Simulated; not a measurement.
# OsRu₃: what symmetry allows forces and stress to be

```xyz
8
Lattice="5.2405 0.0000 0.0000 -2.6203 4.6254 0.0000 0.0000 0.0000 4.1709" Properties=species:S:1:pos:R:3 pbc="T T T"
Ru    3.9946    0.6657    3.1386
Ru    1.2459    0.6657    3.1178
Ru    2.6203    2.9584    3.1282
Ru   -1.3743    3.9597    1.0531
Ru    1.3743    3.9597    1.0323
Ru    0.0000    1.6670    1.0427
Os    2.6203    1.1016    1.0427
Os    0.0000    3.5237    3.1282
```

Theory: DFT PBE, scalar-relativistic, plane waves, PAW.

Cutoff 420 eV; k points 8×8×8 on the computed 8-atom cell (Γ-centred); Gaussian smearing, width 0.10 eV; no spin polarisation.

This distorted cell has space group C222_1, with 4 operations.

**Question.** Without a calculation: in which directions can each atom feel a force?

**Answer.** A force must be left unchanged by every operation that keeps its atom in place, so it lies in the space that those operations leave fixed. Atoms that the group maps onto each other feel forces of one size.
| atom | site symmetry | operations at the site | equivalent to atom | allowed force (Cartesian) |
| --- | --- | --- | --- | --- |
| Ru1 | 1 | 1 | 1 | any direction |
| Ru2 | 1 | 1 | 1 | any direction |
| Ru3 | .2. | 2 | 3 | along (0.00, 1.00, 0.00) |
| Ru4 | 1 | 1 | 1 | any direction |
| Ru5 | 1 | 1 | 1 | any direction |
| Ru6 | .2. | 2 | 3 | along (0.00, 1.00, 0.00) |
| Os7 | .2. | 2 | 7 | along (0.00, 1.00, 0.00) |
| Os8 | .2. | 2 | 7 | along (0.00, 1.00, 0.00) |

That leaves 5 independent force components of 24. A relaxation in this cell that keeps the symmetry moves the atoms in these directions alone.

**Question.** And the stress tensor?

**Answer.** It must be invariant under the point group, which leaves 3 independent components: yz, xz, xy vanish.

**Question.** Do the computed values obey this?

**Answer.** Yes. Forces (eV/Å):
```
Ru1   3.080   5.706  -0.394
Ru2  -3.080   5.706   0.394
Ru3   0.000  -1.012   0.000
Ru4  -3.080  -5.706  -0.394
Ru5   3.080  -5.706   0.394
Ru6   0.000   1.012   0.000
Os7   0.000  12.248   0.000
Os8   0.000 -12.248   0.000
```

Stress (GPa, compression positive, xx yy zz yz xz xy): 68.83 77.16 54.18 0.00 0.00 0.00. The program imposes the same operations on density, forces and stress, so this confirms the analysis and is no independent test of the calculation.

Spin–orbit coupling is left out, which can shift energies with elements as heavy as these.

Cost: 1 run of about 1.3 core-minutes, on Arm Neoverse V2 (shared hosts).